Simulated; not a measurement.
## YPd$_{3}$: pressure against volume

YPd$_{3}$, Pm-3m, a = 4.095 Å. The structure is a COD entry; whether it is the stable form wasn't checked. The program: r2SCAN, PAW, 500 eV, Γ-centred 10×10×10 mesh on 4 atoms, Gaussian smearing 0.10 eV; no spin polarisation. Symmetry fixes shape and atoms, so the cell is only scaled; pressure is positive in compression.

| V (Å³/atom) | P (GPa) |
| --- | --- |
| 15.106 | 23.94 |
| 15.621 | ? |
| 16.136 | 9.86 |
| 16.651 | 4.51 |
| 17.166 | 0.01 |
| 17.681 | -3.76 |
| 18.196 | -6.93 |
| 18.882 | -10.36 |

**Question.** Take V0 = 17.166 Å³/atom, count pressures from its P0 = 0.01 GPa, fit the third-order Birch–Murnaghan form to the other rows, and predict the missing pressure.

**Answer.** With the Eulerian strain f = ½[(V0/V)^(2/3) − 1] and y = (P − P0)/[3f(1 + 2f)^(5/2)], the form is the line y = B0 + 1.5 B0 (B0′ − 4) f. Rows (f, y): 0.04448, 144.9; 0.02106, 140.6; 0.01026, 139.0; -0.00976, 135.3; -0.01905, 133.8; -0.03077, 131.7. Means f = 0.002703, y = 137.55; Σ(Δf)² = 0.003888, ΣΔfΔy = 0.6794; the slope is their ratio. y = 137.1 + 174.7 f GPa, so B0 = 137.1 GPa and B0′ = 4 + 2 × (174.7)/(3 × 137.1) = 4.85. At V = 15.621, f = 0.03245, y = 142.77 and P = 16.27 GPa. The run gave 16.27 GPa, the same to the digits shown.

Wall times with 4 atoms in the input, where recorded: r2SCAN single point (7 runs), 12 to 19 s each; r2SCAN cell relaxation, 91 s. They ran on one thread of Arm Neoverse V1 or virtual AMD Turin (Zen 5). Each time covers all that its run computed. The hosts were shared with other jobs. The program was a development build.
